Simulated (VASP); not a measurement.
## RuRh under changes of volume

One of the cells (13.665 Å³/atom); the others are scaled copies at fixed shape and fractional positions:

```
Rh Ru
1.0
     2.71208    0.00000    0.00000
    -1.35604    2.34873    0.00000
     0.00000    0.00000    4.29043
Rh Ru
1 1
Direct
  0.66667 0.33333 0.00000
  0.00000 0.00000 0.50000
```

The cell comes from a database or a generator and needn't be the stable form of this composition.

* Program: VASP 6.6.1
* Functional: r2SCAN
* Potentials or basis: VASP PAW PBE potentials, release 64 (Rh_pv, Ru_pv)
* Cutoff: 520 eV
* k mesh: 10 × 10 × 6
* Occupations: fermi-dirac, width 0.05 eV
* Spin: no spin polarisation

```tsv
volume (Å³/atom)	energy over the lowest point (meV/atom)	pressure (GPa)
13.118	23.16	14.1
13.392	5.61	6.6
13.665	0.00	0.0
13.938	?	?
14.212	19.44	-11.0
```

Problem. What does the run at 13.938 Å³/atom give?

Solution. Energy over the lowest point 5.01 meV/atom; pressure -5.8 GPa.

Worked out: A Birch-Murnaghan fit of order 2 (a polynomial in V^(-2/3)) to the other rows has its minimum at 13.67 Å³/atom with B0 = V·E''(V) = 311 GPa at fixed shape and positions, which overstates the stiffness. It gives 4.87 meV/atom at 13.938 Å³/atom, against the run's 5.01, and -dE/dV = -5.8 GPa, against -5.8.

Energies are extrapolated to zero smearing.

Caveats: the PAW data sets were made with another functional, which shifts forces and pressure a little.

Time and hardware: 5 timed runs behind this (r2SCAN equation of state; inputs of 2 atoms) took 54 to 66 s of wall time each (median 58 s), on one MPI rank of Intel Xeon 6975P-C (Granite Rapids). Launch command: `mpirun -np 1 vasp_std > vasp.out`. The hosts were shared with other jobs.
